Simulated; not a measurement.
**LaGaO₃**

Level of theory: DFT, r²SCAN, scalar-relativistic, no spin polarisation; plane waves to 500 eV with PAW datasets, Γ-centred 4×4×4 mesh, 0.05 eV Gaussian smearing. The datasets are the program's generated set soft_2.

```
La Ga O
1.0
     2.76534    1.59657    4.45065
    -2.76534    1.59657    4.45065
     0.00000   -3.19314    4.45065
La Ga O
2 2 6
Direct
  0.25000 0.25000 0.25000
  0.75000 0.75000 0.75000
  0.00000 0.00000 0.00000
  0.50000 0.50000 0.50000
  0.81081 0.68919 0.25000
  0.25000 0.81081 0.68919
  0.68919 0.25000 0.81081
  0.18919 0.31081 0.75000
  0.75000 0.18919 0.31081
  0.31081 0.75000 0.18919
```

The chain of runs began from a cell as deposited in COD, expanded in volume.

The cell has space group R-3c (read at 0.01 Å). In it the stress is -0.03, -0.03, -0.02, 0.00, 0.00, 0.00 GPa and the largest force component 0.006 eV/Å. Each change below starts from this cell, without further relaxation. Stress is in GPa, positive in compression, in the order xx, yy, zz, yz, xz, xy; energies are counted from the cell above.

Q: What happens when atom 8 (O) is moved by 0.12 Å along x?

A: The energy changes by 51.0 meV per cell, and the force on it along the shift is -0.800 eV/Å (−F/u = 6.67 eV/Å²). Stress: -0.77, 0.00, 0.09, 0.13, 0.00, 0.00.
| atom | Fx (eV/Å) | Fy | Fz |
| --- | --- | --- | --- |
| La1 | 0.108 | 0.000 | 0.000 |
| La2 | 0.003 | 0.000 | 0.000 |
| Ga3 | 0.042 | -0.013 | 0.011 |
| Ga4 | 0.042 | 0.013 | -0.011 |
| O5 | 0.014 | 0.000 | 0.000 |
| O6 | 0.129 | -0.083 | -0.261 |
| O7 | 0.129 | 0.083 | 0.261 |
| O8 | -0.800 | 0.000 | 0.000 |
| O9 | 0.166 | 0.171 | -0.005 |
| O10 | 0.166 | -0.171 | 0.005 |

Q: A single strain component, atoms carried along, gave the stress -2.92, -2.92, -9.16, 0.00, 0.00, 0.00. Which component, and about how large?

A: An engineering strain of 3 % in zz; the energy changes by 104.5 meV per cell.

Q: All atoms and the cell are disturbed at random:
```
CELL_PARAMETERS angstrom
2.81744 1.57151 4.47248
-2.73535 1.61467 4.40599
0.07842 -3.16560 4.43185
ATOMIC_POSITIONS crystal
La 0.26092 0.26654 0.23571
La 0.74678 0.74735 0.75502
Ga 0.99449 0.00504 0.00700
Ga 0.48650 0.50423 0.49949
O 0.81012 0.69150 0.25121
O 0.25151 0.78580 0.70764
O 0.69069 0.25960 0.79917
O 0.19700 0.30550 0.73570
O 0.74743 0.20153 0.30778
O 0.31455 0.73290 0.20128
```
Give the energy change, the stress and the forces.

A: 319.9 meV per cell; stress 0.77, 2.44, 2.69, -0.57, -2.10, 2.23 GPa. The gap on the mesh goes from 4.46 eV to 4.40 eV.
```tsv
atom	Fx (eV/Å)	Fy	Fz
La1	-0.173	-0.877	-0.333
La2	0.045	0.458	0.027
Ga3	0.354	0.396	-0.568
Ga4	0.883	0.236	1.157
O5	-0.258	0.189	0.184
O6	-1.006	0.109	0.637
O7	0.534	-0.459	0.302
O8	-0.004	-1.037	-0.412
O9	0.754	0.184	-0.473
O10	-1.129	0.800	-0.520
```

Semilocal functionals underestimate band gaps, commonly by a third or more. These numbers lack spin–orbit coupling.

Timing: 4 timed runs behind this (r2SCAN single point; inputs of 10 atoms) took 2.2 to 8 s of wall time each, on 4 threads of Intel Xeon 6975P-C (Granite Rapids). Launch command: `dft run input.yaml --threads 4 --pin off --max-ram 8192MiB --backend cpu --events-out ev --progress --plain --runs-dir out`. The hosts were shared, and the program was a development build.
